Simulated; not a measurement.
TaRu:

```
Ta Ru
1.0
     1.65412   -2.34161    0.00000
     1.65412    2.34161    0.00000
     0.00000    0.00000    4.16242
Ta Ru
1 1
Cartesian
  1.6541 0.0000 2.0812
  0.0000 0.0000 0.0000
```

The cell comes from a database or a generator and needn't be the stable form of this composition.

```yaml
Program: an electronic-structure code
Task: relaxation of cell and atoms
Functional: HSE06
Potentials_or_basis: built-in PAW
Cutoff: "420 eV (not typed: the program's choice for these potentials)"
k_mesh: 5 × 5 × 4
Occupations: fermi-dirac, width 0.05 eV
Spin: no spin polarisation
```

At the start: volume 16.12 Å³/atom.

Q: How do energy, volume and symmetry change on relaxing?

A: It ends after 15 steps and the volume is 15.63 Å³/atom (-3.0 %); space group P4/mmm (No. 123, to 0.05 Å).

The path:
| step | energy change (eV) | largest force (eV/Å) | volume (Å³) |
| --- | --- | --- | --- |
| 1 | 0.0000 | 0.0000 | 32.24 |
| 2 | -0.0263 | 0.0000 | 31.56 |
| 3 | -0.0572 | 0.0000 | 31.16 |
| 4 | -0.1106 | 0.0000 | 30.77 |
| 5 | -0.2076 | 0.0000 | 31.06 |
| 6 | -0.3378 | 0.0000 | 31.28 |
| 7 | -0.4896 | 0.0000 | 31.10 |
| 8 | -0.5497 | 0.0000 | 30.85 |
| 9 | -0.5506 | 0.0000 | 30.99 |
| 10 | -0.5506 | 0.0000 | 30.99 |
| 11 | -0.6049 | 0.0000 | 30.99 |
| 12 | -0.6221 | 0.0000 | 31.21 |
| 13 | -0.6285 | 0.0000 | 31.28 |
| 14 | -0.6286 | 0.0000 | 31.27 |
| 15 | -0.6288 | 0.0000 | 31.27 |

Final structure:
```
Ta Ru
1.0
     2.14149   -2.14178    0.00000
     2.14149    2.14178    0.00000
     0.00000    0.00000    3.40883
Ta Ru
1 1
Direct
  0.50000 0.50000 0.50000
  0.00000 0.00000 0.00000
```

Caveat: the k mesh is coarse (spacing up to 0.47 Å⁻¹), so the values aren't converged, least of all with exact exchange; the plane-wave basis is chosen anew once the cell has moved, so the energies of steps on either side of that aren't comparable; the PAW data sets come from PBE, with cores solved anew for the run's functional, which leaves a small shift of forces and pressure.

The HSE06 cell relaxation behind this (2 atoms in its input) took 4.6 min of wall time on one NVIDIA H100 GPU, with 2 threads of AMD EPYC 7R13 (Zen 3). The host was shared with other jobs. The program was a development build.
